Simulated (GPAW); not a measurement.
Here is a GPAW 26.7.0 calculation.

File run.py:

```python
from ase import Atoms
from ase.filters import FrechetCellFilter
from ase.io import write
from ase.optimize import BFGS
from ase.units import GPa
from gpaw import GPAW, PW, setup_paths

setup_paths.insert(0, '.')

atoms = Atoms(['Sr', 'O'],
              cell=[[0.0, 2.5663, 2.5663],
                    [2.5663, 0.0, 2.5663],
                    [2.5663, 2.5663, 0.0]],
              scaled_positions=[[0.5, 0.5, 0.5],
                                [0.0, 0.0, 0.0]],
              pbc=True)

calc = GPAW(mode=PW(800),
            xc='PBEsol',
            kpts={'size': (9, 9, 9), 'gamma': True},
            occupations={'name': 'fermi-dirac', 'width': 0.05},
            nbands=16,
            convergence={'density': 1e-05, 'forces': 0.0001},
            maxiter=150,
            txt='gpaw.txt')
atoms.calc = calc
opt = BFGS(FrechetCellFilter(atoms, scalar_pressure=5 * GPa), trajectory='relax.traj', logfile='-')
done = opt.run(fmax=0.02, steps=60)
calc.write('gs.gpw')
write('result.traj', atoms)
print('Converged:', done)
print('Cell:', atoms.cell.cellpar().round(4))
print('Volume:', round(atoms.get_volume(), 4))
print(atoms.get_scaled_positions().round(5))
```

Potentials or basis: PAW data sets generated in the run's folder for this functional, pw.

Command:

```bash
$ gpaw-setup -f PBEsol O Sr
$ OMP_NUM_THREADS=1 python run.py
```

What does it give for the band gap on the k mesh?

3.28 eV, indirect (least direct gap 3.32 eV).

Predict the relaxed cell.

a = 3.572 Å, b = 3.572 Å, c = 3.572 Å, α = 60.00°, β = 60.00°, γ = 60.00°.

What does it give for the space group after relaxing (to 0.05 Å)?

Fm-3m (No. 225).

Estimate the relaxed volume.

16.11 Å³/atom.

Final structure:
```yaml
crystal:
  lattice:
    - [0.00000, 2.52586, 2.52586]
    - [2.52586, 0.00000, 2.52586]
    - [2.52586, 2.52586, 0.00000]
  atoms:
    - { symbol: Sr, position: [0.50000, 0.50000, 0.50000] }
    - { symbol: O, position: [0.00000, 0.00000, 0.00000] }
```

Caveat: the real-space grid changes only in steps as the cell moves; an odd mesh through Γ misses points on the zone boundary, where band edges often lie.

The PBEsol cell relaxation behind this (2 atoms in its input) needed 52 s of wall time on one thread of Arm Neoverse V2. The host was shared with other jobs.
